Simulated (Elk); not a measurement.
# CuO (Tenorite) (C2/c) in Elk: further runs, part 2 of 2

Elk 11.2.3 (patched build).

**3. Band structure, LDA**

File elk.in:

```
tasks
  0
  21

xctype
  3

rgkmax
  8.0

gmaxvr
  14.0

lmaxapw
  10

lmaxo
  10

nrmtscf
  1.5

nempty
  8

epspot
  1e-06

epsengy
  1e-05

maxscl
  120

stype
  3

swidth
  0.001837466

tforce
  .true.

plot1d
  5 80
  0.0 0.0 0.0
  -0.5 -0.5 0.0
  -0.5247847702 -0.5247847702 0.3275098836
  -0.5 -0.5 0.5
  -0.6335075857 -0.3664924143 0.5

sppath
  './'

avec
  4.42545512495 -3.23388831707 0.00000000000
  4.42545512495 3.23388831707 0.00000000000
  -1.60631903507 0.00000000000 9.55798793011

atoms
  2
  'Cu.in'
  2
  0.5000000000 0.0000000000 0.5000000000   0.000 0.000 0.000
  0.0000000000 0.5000000000 0.0000000000   0.000 0.000 0.000
  'O.in'
  2
  0.4184000000 0.5816000000 0.7500000000   0.000 0.000 0.000
  0.5816000000 0.4184000000 0.2500000000   0.000 0.000 0.000

ngridk
  10 10 5
```

File Cu.in:

```
 'Cu'                                       : spsymb
 'copper'                                   : spname
  -29.0000                                  : spzn
   115837.2717                              : spmass
  0.371391E-06    1.9600    42.9740    500    : rminsp, rmt, rmaxsp, nrmt
  10                                        : nstsp
   1   0   1   2.00000  T                   : nsp, lsp, ksp, occsp, spcore
   2   0   1   2.00000  T
   2   1   1   2.00000  T
   2   1   2   4.00000  T
   3   0   1   2.00000  T
   3   1   1   2.00000  F
   3   1   2   4.00000  F
   3   2   2   4.00000  F
   3   2   3   6.00000  F
   4   0   1   1.00000  F
   1                                        : apword
    0.1500   0  F                           : apwe0, apwdm, apwve
   0                                        : nlx
   5                                        : nlorb
   0   2                                    : lorbl, lorbord
    0.1500   0  F                           : lorbe0, lorbdm, lorbve
    0.1500   1  F
   1   2                                    : lorbl, lorbord
    0.1500   0  F                           : lorbe0, lorbdm, lorbve
    0.1500   1  F
   2   2                                    : lorbl, lorbord
    0.1500   0  F                           : lorbe0, lorbdm, lorbve
    0.1500   1  F
   1   2                                    : lorbl, lorbord
    0.1500   0  F                           : lorbe0, lorbdm, lorbve
   -2.6152   0  T
   2   2                                    : lorbl, lorbord
    0.1500   0  F                           : lorbe0, lorbdm, lorbve
   -0.1918   0  T
```

File O.in:

```
 'O'                                        : spsymb
 'oxygen'                                   : spname
  -8.00000                                  : spzn
   29165.12205                              : spmass
  0.707107E-06    1.4700    30.4661    300    : rminsp, rmt, rmaxsp, nrmt
   4                                        : nstsp
   1   0   1   2.00000  T                   : nsp, lsp, ksp, occsp, spcore
   2   0   1   2.00000  F
   2   1   1   2.00000  F
   2   1   2   2.00000  F
   1                                        : apword
    0.1500   0  F                           : apwe0, apwdm, apwve
   0                                        : nlx
   3                                        : nlorb
   0   2                                    : lorbl, lorbord
    0.1500   0  F                           : lorbe0, lorbdm, lorbve
    0.1500   1  F
   1   2                                    : lorbl, lorbord
    0.1500   0  F                           : lorbe0, lorbdm, lorbve
    0.1500   1  F
   0   2                                    : lorbl, lorbord
    0.1500   0  F                           : lorbe0, lorbdm, lorbve
   -0.8727   0  T
```

Potentials or basis: APW+lo.

Started as:

```sh
$ OMP_NUM_THREADS=4 elk
```

INFO.OUT:

```text
┌─────────────────────────┐
│ Elk code version 11.2.3 │
└─────────────────────────┘

All units are atomic (Hartree, Bohr, etc.)

┌─────────────────────────────────────────────────┐
│ Ground-state run starting from atomic densities │
└─────────────────────────────────────────────────┘

Lattice vectors :
   4.425455125      -3.233888317       0.000000000
   4.425455125       3.233888317       0.000000000
  -1.606319035       0.000000000       9.557987930

Reciprocal lattice vectors :
  0.7098914270     -0.9714598482      0.1193046194
  0.7098914270      0.9714598482      0.1193046194
  -0.000000000       0.000000000      0.6573753130

Unit cell volume      :    273.5769050
Brillouin zone volume :   0.9066928124

Muffin-tin inner radius fraction :   0.1000000000E-01

Nuclei treated as point charges

Species : 1 (Cu)
 parameters loaded from : Cu.in
 name : copper
 nuclear charge    :   -29.00000000
 electronic charge :    29.00000000
 atomic mass :    115837.2717
 muffin-tin radius :    1.960000000
 number of radial points in muffin-tin :    749
 inner part over the whole radius :   0.9969940438E-02
 number on inner part of muffin-tin    :    532
 approximate nuclear radius :   0.7406004541E-04
 number of mesh points to nuclear radius :    269
 atomic positions (lattice), magnetic fields (Cartesian) :
[... 228 lines left out ...]
Convergence targets achieved

┌──────────────────┐
│ Loop number : 18 │
└──────────────────┘

Energies :
 Fermi                       :     0.23153741660596
 sum of occupied eigenvalues :     -1966.7405074612
 electron kinetic            :      3508.9201530480
 core electron kinetic       :      3104.8874356713
 Coulomb                     :     -6817.3287490470
 Coulomb potential           :     -5282.2945683784
 nuclear-nuclear             :     -560.29780088898
 electron-nuclear            :     -7246.5040639448
 Madelung                    :     -4176.1814648578
 xc potential                :     -193.36609213075
 exchange                    :     -139.85405704499
 correlation                 :     -6.2582405812622
 electron entropic           :    -0.71263994694900E-03
 total energy                :     -3454.5216062652
[... 10 lines left out ...]
 core                        :    28.00000000
 valence                     :    46.00000000
 interstitial                :    6.235659031
 muffin-tins (core leakage)
  species : 1 (Cu)
   atom 1                    :    27.21531289     (  0.1877151810E-02)
   atom 2                    :    27.21531289     (  0.1877151810E-02)
  species : 2 (O)
   atom 1                    :    6.666857594     ( -0.3279357612E-06)
   atom 2                    :    6.666857594     ( -0.3279357612E-06)
 total in muffin-tins        :    67.76434097
 total calculated charge     :    73.99623852
 total charge                :    74.00000000
 error                       :   0.3761482364E-02

┌──────────────────────────────┐
│ Self-consistent loop stopped │
└──────────────────────────────┘

Warning : core states of species 1 leak from the muffin-tin :   0.1877151810E-02

Warning : forces by one radial function for each l from d on (see nxlo)

Wrote STATE.OUT

Forces :
 species :    1 (Cu)
  atom :    1
   Hellmann-Feynman          :     0.00000000    0.00000000    0.00000000
   IBS                       :     0.00000000    0.00000000    0.00000000
   total force               :     0.00000000    0.00000000    0.00000000
   total magnitude           :     0.00000000
  atom :    2
   Hellmann-Feynman          :     0.00000000    0.00000000    0.00000000
   IBS                       :     0.00000000    0.00000000    0.00000000
   total force               :     0.00000000    0.00000000    0.00000000
   total magnitude           :     0.00000000
 species :    2 (O)
  atom :    1
   Hellmann-Feynman          :     0.00000000    0.09430919    0.00000000
   IBS                       :    -0.00000000   -0.10313314    0.00000000
   total force               :    -0.00000000   -0.00882396    0.00000000
   total magnitude           :     0.00882396
  atom :    2
   Hellmann-Feynman          :    -0.00000000   -0.09430919    0.00000000
   IBS                       :     0.00000000    0.10313314    0.00000000
   total force               :     0.00000000    0.00882396    0.00000000
   total magnitude           :     0.00882396
```

stdout:

```text
┌─────────────────────────────────┐
│ Elk code version 11.2.3 started │
└─────────────────────────────────┘

┌──────────────────┐
│ Current task : 0 │
└──────────────────┘

Info(findsymcrys): atomic basis shift (lattice) :
  0.5000000000       0.000000000      0.5000000000
See GEOMETRY.OUT for new atomic positions

┌───────────────────┐
│ Current task : 21 │
└───────────────────┘

Info(bandstr):
 Band structure plot written to BAND_Sss_Aaaaa.OUT
 for all species and atoms

 Columns in the file are :
  distance, eigenvalue, total atomic character, l character (l = 0...3)

 Fermi energy is at zero in plot

 Vertex location lines written to BANDLINES.OUT

┌──────────────────┐
│ Elk code stopped │
└──────────────────┘
```

BANDLINES.OUT:

```text
0.000000000      -4.723351157
   0.000000000       3.920804513

  0.7198468103      -4.723351157
  0.7198468103       3.920804513

  0.9321661956      -4.723351157
  0.9321661956       3.920804513

   1.056552117      -4.723351157
   1.056552117       3.920804513

   1.315946634      -4.723351157
   1.315946634       3.920804513
```

Results:

```yaml
Free_energy: -94002.3217 eV
Largest_force: 0.454 eV/Å
Band_gap_along_the_path: none (metal or under the smearing width)
Density_of_states_at_the_Fermi_level: 2.41 states/eV per cell
```

Forces on the atoms (eV/Å):
```
Cu   0.000  0.000  0.000
Cu   0.000  0.000  0.000
O    0.000 -0.454  0.000
O    0.000  0.454  0.000
```

Levels at the corners of the path, in eV from the Fermi level:
| point | band 20 | band 21 | band 22 | band 23 | band 24 | band 25 | band 26 | band 27 |
| --- | --- | --- | --- | --- | --- | --- | --- | --- |
| Γ | -2.20 | -2.14 | -1.63 | 0.23 | 0.95 | 1.70 | 5.93 | 8.04 |
| Y | -2.11 | -1.67 | -1.19 | -0.64 | 1.07 | 3.22 | 6.92 | 8.37 |
| F | -1.82 | -1.32 | -1.31 | -0.66 | 0.18 | 4.12 | 6.02 | 8.54 |
| L | -1.63 | -1.28 | -1.28 | -0.43 | -0.43 | 5.09 | 5.09 | 8.85 |
| I | -1.78 | -1.47 | -1.47 | -0.30 | -0.30 | 5.73 | 5.73 | 8.94 |

Caveat: the run has no spin polarisation; semilocal functionals often make such compounds metallic where correlation or magnetic order opens a gap, which also shifts bond lengths; some core charge leaks from the spheres.

**4. Band structure, PBE**

elk.in: that of step 3 with these lines changed.

```diff
@@ -5,3 +5,3 @@
 xctype
-  3
+  20
```

Cu.in is that of step 3.

O.in is that of step 3.

Started as:

```sh
$ OMP_NUM_THREADS=4 elk
```

The run converged. Its results:

```yaml
Free_energy: -94165.2620 eV
Largest_force: 0.237 eV/Å
Band_gap_along_the_path: none (metal or under the smearing width)
Density_of_states_at_the_Fermi_level: 2.40 states/eV per cell
```

Forces in eV/Å, atoms in the order of the input:
```
Cu   0.000  0.000  0.000
Cu   0.000  0.000  0.000
O    0.000 -0.237  0.000
O    0.000  0.237  0.000
```

Levels at the corners of the path, in eV from the Fermi level:
| point | band 20 | band 21 | band 22 | band 23 | band 24 | band 25 | band 26 | band 27 |
| --- | --- | --- | --- | --- | --- | --- | --- | --- |
| Γ | -2.21 | -2.15 | -1.66 | 0.21 | 0.94 | 1.69 | 6.00 | 8.13 |
| Y | -2.12 | -1.65 | -1.21 | -0.66 | 1.07 | 3.30 | 7.06 | 8.47 |
| F | -1.84 | -1.33 | -1.33 | -0.66 | 0.18 | 4.21 | 6.12 | 8.67 |
| L | -1.66 | -1.31 | -1.31 | -0.42 | -0.42 | 5.18 | 5.18 | 8.99 |
| I | -1.80 | -1.49 | -1.49 | -0.29 | -0.29 | 5.81 | 5.81 | 9.08 |

Caveat: the run has no spin polarisation; semilocal functionals often make such compounds metallic where correlation or magnetic order opens a gap, which also shifts bond lengths; forces at this basis size can be off by some per cent; some core charge leaks from the spheres.

**5. Band structure, TB-mBJ**

elk.in: that of step 4 with these lines changed.

```diff
@@ -5,3 +5,3 @@
 xctype
-  20
+  100 208 12
 
@@ -25,5 +25,2 @@
 
-epspot
-  1e-06
-
 epsengy
@@ -40,3 +37,9 @@
 
-tforce
+mixtype
+  1
+
+beta0
+  0.15
+
+metagga
   .true.
```

Cu.in is that of step 4.

O.in is that of step 4.

Started as:

```sh
$ OMP_NUM_THREADS=4 elk
```

Hardware: 4 threads of Arm Neoverse V2, shared host.

It converged, with:

- Band gap along the path: none (metal or under the smearing width)
- Density of states at the Fermi level: 2.57 states/eV per cell

Levels at the corners of the path, in eV from the Fermi level:
```
point  band 19  band 20  band 21  band 22  band 23  band 24  band 25  band 26  band 27  band 28
    Γ    -2.58    -2.52    -2.42    -2.10     0.04     0.87     2.42     7.05     9.30    14.71
    Y    -2.48    -2.39    -1.53    -1.49    -0.80     1.00     4.62     8.45    10.11    11.38
    F    -2.31    -2.19    -1.58    -1.48    -0.59     0.24     5.47     7.42    10.03    10.90
    L    -2.08    -2.08    -1.57    -1.57    -0.26    -0.26     6.43     6.43    10.36    10.36
    I    -2.21    -2.21    -1.70    -1.70    -0.21    -0.21     7.03     7.03    10.48    10.48
```

Caveat: this is a model potential without an energy functional, so only levels have meaning; the run has no spin polarisation; semilocal functionals often make such compounds metallic where correlation or magnetic order opens a gap, which also shifts bond lengths; some core charge leaks from the spheres.

**6. Overview**

```tsv
level	epspot	tforce	mixtype	beta0	metagga	largest force (eV/Å)
PBEsol	1e-06	yes	-	-	-	0.33
LDA	1e-06	yes	-	-	-	0.45
PBE	1e-06	yes	-	-	-	0.24
TB-mBJ	-	-	1	0.15	yes	-
```

Alike in all rows: task band structure; potentials or basis APW+lo; no spin polarisation; cell as given; k mesh 10 × 10 × 5; smearing fermi-dirac 0.05 eV; rgkmax 8.

Caveats: the run has no spin polarisation; semilocal functionals often make such compounds metallic where correlation or magnetic order opens a gap, which also shifts bond lengths; some core charge leaks from the spheres; forces at this basis size can be off by some per cent (some runs); this is a model potential without an energy functional, so only levels have meaning (some runs).

Compare energies only between runs with the same functional and basis.
